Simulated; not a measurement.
What does the program print for the nuclei with this input?

The cell is a Materials Project structure (computed, not necessarily an observed phase), taken as it stands.

```yaml
crystal:
  lattice:
    - [0.0, 5.64542662, 5.64542662]
    - [5.64542662, 0.0, 5.64542662]
    - [5.64542662, 5.64542662, 0.0]
  atoms:
    - { symbol: Sc, position: [0.625, 0.125, 0.125] }
    - { symbol: Sc, position: [0.125, 0.625, 0.125] }
    - { symbol: Sc, position: [0.125, 0.125, 0.625] }
    - { symbol: Sc, position: [0.125, 0.125, 0.125] }
    - { symbol: Cd, position: [0.75, 0.75, 0.75] }
    - { symbol: Cd, position: [0.5, 0.5, 0.5] }
    - { symbol: Se, position: [0.34562515, 0.8847916167, 0.8847916167] }
    - { symbol: Se, position: [0.8847916167, 0.34562515, 0.8847916167] }
    - { symbol: Se, position: [0.8847916167, 0.8847916167, 0.34562515] }
    - { symbol: Se, position: [0.8847916167, 0.8847916167, 0.8847916167] }
    - { symbol: Se, position: [0.90437485, 0.3652083833, 0.3652083833] }
    - { symbol: Se, position: [0.3652083833, 0.90437485, 0.3652083833] }
    - { symbol: Se, position: [0.3652083833, 0.3652083833, 0.90437485] }
    - { symbol: Se, position: [0.3652083833, 0.3652083833, 0.3652083833] }
kpoints:
  mp_grid: { grid: [5, 5, 5] }
scf:
  occupations: { method: fermi_dirac, width: 0.02 }
hamiltonian:
  xc: pbe
  pseudopotentials: { kind: paw }
output:
  forces: true
  stress: true
  populations: true
  efg: { quadrupole_moments_barn: { Sc: -0.22 }, contact_densities: true }
```

```sh
dft run input.yaml --threads 1 --pin off --max-ram 2560MiB --backend cpu --events-out ev --progress --plain --runs-dir out
```

Of the output, the block on the nuclei alone is shown; the set-up, the SCF iterations, energies, forces and stress are cut. One atom of each set with nearly equal values is shown.

```
--- PAW observables at the nuclei: V_zz in 10²¹ V/m², potentials from the cell's mean, atoms counted from 1 ---
  atom   1  Sc V_zz =    +0.019726   η = 0.0000   by run symmetry: allowed   C_q = -0.1049 MHz
            electrostatic potential = -2366.847526 V   contact ρ = 48556.953321 e/Å³
  atom   5  Cd V_zz =    -0.000000   η = 0.0000   by run symmetry: forbidden
            electrostatic potential = -7703.975081 V   contact ρ = 1035908.335075 e/Å³
  atom   7  Se V_zz =   +11.353848   η = 0.0000   by run symmetry: allowed
            electrostatic potential = -4710.138525 V   contact ρ = 262872.957761 e/Å³
```

The run took 16 s of wall time (16 s of CPU time) and 0.97 GiB at its peak, on 1 thread of AMD EPYC 9R45 96-Core Processor (Zen 5) (x86_64; 48 cores open to the job, memory cap 2.5 GiB, no GPU), a shared host with a load of 0.7 a core.

Without spin–orbit coupling (the program notes it for Cd) the gradients can shift by some per cent, and by up to a factor of two, as the program warns. With a gap of 0.5 eV on this mesh, small gradients can still move by 0.1 × 10²¹ V/m² or more as the k-mesh gets denser.
